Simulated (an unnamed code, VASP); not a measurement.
# Cross-check of Sn23GeO48 (Ge_Sn) between VASP and the unnamed code, part 2 of 2

Wanted: the spread between two codes on one cell, functional and k mesh. Of the first pair: The structure shown is the start of the unnamed-code relaxation below; VASP solves that cell, so the two are compared at the walk's first step.

VASP 6.6.1 and the unnamed code.

So far. Step 3 (VASP: single point, r2SCAN, start cell, pair 1): The run ends at a pressure of -1.89 GPa, with forces up to 2.6 eV/Å.

## (4) Comparison

Known differences besides the potentials themselves: VASP starts from the moments at which the unnamed code ended; VASP keeps PBE cores, the unnamed code makes them for the functional; fixed occupations in the unnamed code, narrow Gaussian smearing in VASP; the cutoff is 500 eV in the unnamed code and 580 eV in VASP (PREC = Accurate, projectors in real space). Total energies have different zeros and are not compared.

Forces on 9 of the 72 atoms, those with the largest forces and the largest differences (eV/Å; atoms numbered as in POSCAR):

```tsv
atom	unnamed code x, y, z	VASP x, y, z
Sn12	-0.600, 0.272, 1.430	-0.622, 0.287, 1.511
Sn16	-0.936, -0.239, -1.614	-0.967, -0.247, -1.687
O28	1.199, -1.107, -0.593	1.261, -1.166, -0.632
O35	1.318, 1.293, -0.973	1.367, 1.344, -0.999
O41	0.311, -0.300, 2.489	0.289, -0.276, 2.548
O45	0.363, 0.013, -1.874	0.342, 0.040, -1.913
O52	-1.449, 1.375, 1.482	-1.488, 1.414, 1.516
O56	-1.214, 1.241, -1.321	-1.241, 1.269, -1.353
O70	-1.321, -1.325, 0.172	-1.375, -1.375, 0.185
```

The forces differ by 28 meV/Å r.m.s., which is 3.9 % of the r.m.s. force of 0.725 eV/Å (both taken over all components). Moments aren't recorded for both runs of this pair, so they may hold unlike magnetic states. The cell carries a charge of +1 e against a uniform background, so its pressure also hangs on how the neutralising background is counted, and in a defect's cell a gap may be the spacing between its levels.

## (5) the unnamed code: relaxation, r2SCAN

This run makes the geometry at which the two programs are then compared.

The structure compared here is the end of the unnamed-code relaxation.

This is the run of step 2 again, met here at its other cell.

## (6) VASP: single point, r2SCAN, relaxed atoms in a fixed cell, pair 2

The same cell, functional and mesh now go to VASP, with its own data sets.

INCAR

```
SYSTEM = Sn23GeO48
PREC = Accurate
ENCUT = 580
EDIFF = 1E-06
NELM = 200
ISMEAR = 0
SIGMA = 0.01
LREAL = Auto
ALGO = Normal
METAGGA = R2SCAN
LASPH = .TRUE.
NELECT = 623
NBANDS = 368
ISPIN = 2
MAGMOM = -0 -0 -0 -0 -0 -0 -0 -0 -0 -0 -0 -0 -0 -0 -0 -0 -0 -0 -0 -0 -0 -0 -0 0.01 0.01 0.02 0.01 0.02 0.02 0.01 0.01 0.02 0.02 0.02 0.06 0.01 0.02 0.01 0.01 0.02 0.04 0.01 0.01 0.02 0.04 0.02 0.02 0.02 0.01 0.01 0.01 0.04 0.02 0.01 0.01 0.04 0.02 0.02 0.02 0.01 0.01 0.01 0.01 0.02 0.02 0.01 0.02 0.02 0.02 0.06 0.02 -0
LORBIT = 11
LWAVE = .FALSE.
LCHARG = .FALSE.
ISIF = 2
ISYM = 0
NUPDOWN = 1
GGA_COMPAT = .FALSE.
LMIXTAU = .TRUE.
NCORE = 2
```

POSCAR

```
Sn23GeO48
1.0
    9.5155030800      0.0000000000      0.0000000000
    0.0000000000      9.5155030800      0.0000000000
    0.0000000000      0.0000000000      9.6020443800
Sn O Ge
23 48 1
Direct
    0.2494411178      0.2493981545      0.1665971418
    0.0000434191      0.0000229155      0.9993015218
    0.2530815192      0.2529859314      0.5008096864
    0.0000466385      0.0000621740      0.3338635144
    0.2530229534      0.2529678935      0.8323785288
    0.0000414264      0.0000366665      0.6665759015
    0.2509480481      0.7491754111      0.1665831729
    0.0000421300      0.5000755982      0.9996625031
    0.2518057745      0.7482990666      0.5014502755
    0.0000836091      0.4999777219      0.3335194923
    0.2517820448      0.7482868326      0.8317188753
    0.0000821215      0.5000066312      0.6665872847
    0.7491599913      0.2509367650      0.1665790834
    0.5000914463      0.0000240573      0.9996658191
    0.7482827307      0.2517968083      0.5014535702
    0.5000436257      0.0000317056      0.3335225150
    0.7483060482      0.2517679486      0.8317289390
    0.5000917703      0.9999997732      0.6666032722
    0.7506660548      0.7506309901      0.1665827224
    0.5000789150      0.5000562066      0.9962611834
    0.7471224050      0.7470601410      0.5007934851
    0.5000016472      0.5000204791      0.3369680326
    0.7470849728      0.7470374355      0.8323751898
    0.0959217401      0.4020234393      0.1665619032
    0.4020251023      0.0958488402      0.1665723275
    0.1537088363      0.1536935229      0.9985927704
    0.3480505273      0.3479869611      0.0000848043
    0.0983500024      0.4039532118      0.5002973601
    0.4039659210      0.0982220949      0.5002978529
    0.1536946043      0.1537187848      0.3346095191
    0.3480470105      0.3479323930      0.3330508811
    0.0983661496      0.4039571170      0.8329186397
    0.4039818617      0.0982953490      0.8329037473
    0.1558535740      0.1558189919      0.6665832616
    0.3556470589      0.3555728543      0.6666562249
    0.0975504313      0.9025519980      0.1665774233
    0.4037956392      0.5962707934      0.1666033472
    0.1558684064      0.6508014252      0.9986439780
    0.3493739428      0.8441329052      0.9986011033
    0.0975115635      0.9025297924      0.5004502505
    0.4071100254      0.5928079128      0.5127949730
    0.1559137684      0.6507561590      0.3345437428
    0.3493067189      0.8441957776      0.3345190259
    0.0975540233      0.9025833354      0.8327075234
    0.4072984458      0.5929545625      0.8204286736
    0.1509020937      0.6542640168      0.6666007206
    0.3458844519      0.8491291057      0.6665953260
    0.5963431189      0.4038361913      0.1666080044
    0.9025206287      0.0975269462      0.1665707895
    0.6507806248      0.1558892498      0.9986414114
    0.8441896007      0.3493339648      0.9986096170
    0.5928030300      0.4071125607      0.5127929880
    0.9025098486      0.0974823082      0.5004597949
    0.6507323919      0.1559446469      0.3345557848
    0.8442617576      0.3492384971      0.3345354281
    0.5929875602      0.4072875532      0.8204260451
    0.9025801069      0.0975356987      0.8327231481
    0.6542534590      0.1509128465      0.6666036177
    0.8491805242      0.3458301753      0.6665782098
    0.5980861662      0.9041964005      0.1666102300
    0.9041893639      0.5980086243      0.1666208916
    0.6520885263      0.6520893696      0.0001152078
    0.8464238305      0.8463471661      0.9985849867
    0.5961368703      0.9017204438      0.5002581467
    0.9017577478      0.5960671412      0.5002676673
    0.6520874899      0.6520559762      0.3330998465
    0.8464025454      0.8463740741      0.3345691626
    0.5962111676      0.9018124308      0.8329156173
    0.9017869698      0.5960939552      0.8328804246
    0.6444770773      0.6444926862      0.6665553999
    0.8442636866      0.8442295075      0.6665826016
    0.5000597443      0.5000533258      0.6666603316
```

KPOINTS

```
Points of the shifted mesh
1
Reciprocal
 0.2500000000  0.2500000000  0.2500000000 1
```

The projector-augmented-wave data sets are Sn_d, O and Ge_d (PBE family, release 64).

Command:

```sh
$ mpirun -np 8 vasp_std
```

Numbers of over 12 decimals in the logs are rounded to 6 here.

The program printed:

```text
[banner, memory and clock lines left out]
running    8 mpi-ranks, on    1 nodes
[...]
[... a notice as in an earlier step ...]

 LDA part: xc-table for (None), standard interpolation
 POSCAR, INCAR and KPOINTS ok, starting setup
[...]
entering main loop
       N       E                     dE             d eps       ncg     rms          rms(c)
DAV:   1     0.143281160969E+05    0.14328E+05   -0.24992E+05  1472   0.303E+03
DAV:   2     0.263084977020E+04   -0.11697E+05   -0.11131E+05  1472   0.946E+02
DAV:   3    -0.737631132263E+03   -0.33685E+04   -0.31832E+04  1520   0.375E+02
DAV:   4    -0.120418690697E+04   -0.46656E+03   -0.45448E+03  1696   0.146E+02
DAV:   5    -0.122981578474E+04   -0.25629E+02   -0.25253E+02  1768   0.336E+01BRMIX: very serious problems
 the old and the new charge density differ
 old charge density:   624.00000 new  623.00000
    0.526E+01
DAV:   6    -0.109097779271E+04    0.13884E+03   -0.17684E+02  2128   0.681E+01    0.235E+01
DAV:   7    -0.101330528632E+04    0.77673E+02   -0.39391E+01  2104   0.218E+01    0.116E+01
DAV:   8    -0.107064795570E+04   -0.57343E+02   -0.15384E+01  1992   0.149E+01    0.628E+00
DAV:   9    -0.100455146388E+04    0.66096E+02   -0.84174E+00  1728   0.833E+00    0.264E+00
[...]
DAV:  20    -0.100959263420E+04   -0.17421E-03   -0.79246E-05  1696   0.268E-02    0.734E-03
DAV:  21    -0.100959263520E+04   -0.10013E-05   -0.64158E-06  1536   0.836E-03    0.454E-03
DAV:  22    -0.100959263579E+04   -0.59542E-06   -0.10864E-06   912   0.453E-03
   1 F= -.10095926E+04 E0= -.10095926E+04  d E =-.191023E-17  mag=     1.0000
```

OUTCAR, selected parts (step 6):

```text
  FREE ENERGIE OF THE ION-ELECTRON SYSTEM (eV)
  ---------------------------------------------------
  free  energy   TOTEN  =     -1009.5926357931 eV

  energy  without entropy=    -1009.5926357931  energy(sigma->0) =    -1009.59263579

 magnetization (x)
# of ion       s       p       d       tot
------------------------------------------
    1       -0.001  -0.001  -0.001  -0.002
    2       -0.001  -0.001  -0.000  -0.002
    3       -0.001  -0.002  -0.001  -0.004
    4       -0.001  -0.001  -0.000  -0.002
    5       -0.001  -0.002  -0.001  -0.004
    6       -0.001  -0.001  -0.001  -0.003
    7       -0.001  -0.001  -0.001  -0.002
    8       -0.001  -0.001  -0.000  -0.002
    9       -0.001  -0.002  -0.001  -0.003
   10       -0.001  -0.001  -0.000  -0.002
   11       -0.001  -0.002  -0.001  -0.003
   12       -0.001  -0.001  -0.001  -0.003
   13       -0.001  -0.001  -0.001  -0.002
[...]
--------------------------------------------------
tot         -0.005   0.878  -0.016   0.857
```

The run ends at a pressure of -3.12 GPa, with forces up to 0.045 eV/Å.

## (7) Differences

What differs besides the data sets and the points named for the pairs above, as far as they apply: site moments are counted in spheres of each program's own size. Total energies have different zeros and are not compared.

Compared:

```tsv
quantity	unnamed code	VASP	difference
total moment, fixed by the input (μB)	1.00	1.00	0.00
moment on O35 (μB)	0.06	0.06	0.00
moment on O70 (μB)	0.06	0.06	0.00
```

The largest component of a force difference here is 34 meV/Å. The cell carries a charge of +1 e against a uniform background, so its pressure also hangs on how the neutralising background is counted, and in a defect's cell a gap may be the spacing between its levels.

## (8) Summary of results

```yaml
r_m_s_force_difference_single_point_r2scan_start_cell_pair_1: 3.9 % of the r.m.s. force
r_m_s_force_difference_single_point_r2scan_relaxed_atoms_in_a_fixed_cell_pair_2: 15 meV/Å
```

In words: The r.m.s. force difference is 3.9 % of the r.m.s. force (single point, r2SCAN, start cell, pair 1), beyond the 3 % picked in this series as the mark of a large difference. What causes the difference of the single point, r2SCAN, start cell, pair 1 pair stays open here. What causes the difference of the single point, r2SCAN, relaxed atoms in a fixed cell, pair 2 pair stays open here. Such differences can come from data sets, numerical settings and the points named under the comparisons, not from the functional's error against experiment.

[Lines on the potential files, build, host, timing and source positions are cut from VASP's logs without a mark.]

[Logs are printed without paths, hosts, clocks, repeated set-up lines and the standing remarks that a program may print on its own settings, such as how far it seeks lower states.]

[Hosts, paths, dates, database ids (printed as entryN), source tags and the programs' standing remarks are cut or masked in the printed files.]

[VASP runs that did not converge can be left out without a line of their own.]
